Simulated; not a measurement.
WTe2: moving W off its site

WTe2, P-6m2, a = 3.561 Å, c = 17.382 Å (as given, not relaxed at this level: -0.3 GPa, forces to 0.16 eV/Å). The cell holds a free layer, 14 Å of vacuum away from its images, not a bulk crystal. The program: PBE+D3(BJ), PAW, 420 eV, Γ-centred 12×12×2 mesh on 3 atoms, Gaussian smearing 0.05 eV; no spin polarisation.

```
Te W
1.0
     3.56060    0.00000    0.00000
    -1.78030    3.08357    0.00000
     0.00000    0.00000   17.38239
Te W
2 1
Direct
  0.33333 0.66667 0.89683
  0.33333 0.66667 0.10317
  0.00000 0.00000 0.00000
```

Atom 3 (W) moves by x along the unit vector (0.707, 0.707, 0.000), with its periodic images; all else is held. y is the free energy of the cell over the start, F the force along the path summed over the moved atoms.

| x (Å) | y (meV) | F (eV/Å) |
| --- | --- | --- |
| -0.100 | 77.0 | 1.55 |
| -0.075 | 43.1 | 1.16 |
| -0.050 | 19.1 | 0.77 |
| -0.025 | 4.8 | 0.38 |
| 0.000 | 0.0 | 0.00 |
| 0.025 | 4.7 | -0.38 |
| 0.050 | ? | ? |
| 0.075 | 42.0 | -1.11 |
| 0.100 | 74.2 | -1.47 |

Task: Fit y = c2 x² + c3 x³ + c4 x⁴ to the energies of the other rows, give the force constant, and predict energy and force of the missing row.

Result: Least squares on the rows shown. y = 7573 x² − 1386 x³ − 1273 x⁴. The force constant is 2 c2 = 15.1 eV/Å² (for all images moving together, not for a lone atom). The force −dy/dx at the missing row is -0.75 eV/Å (computed -0.75). At x = 0.050 the fit asked for gives 18.8 meV. The run gave 18.8 meV, the same to the digits shown.

Spin–orbit coupling is left out, which can shift energies with elements as heavy as these.

This form isn't the usual stable structure of the compound.

Cost: 9 runs of about 14 core-minutes in all, on Intel Xeon Processor @ 2.50GHz (Skylake/Cascade Lake) (shared hosts).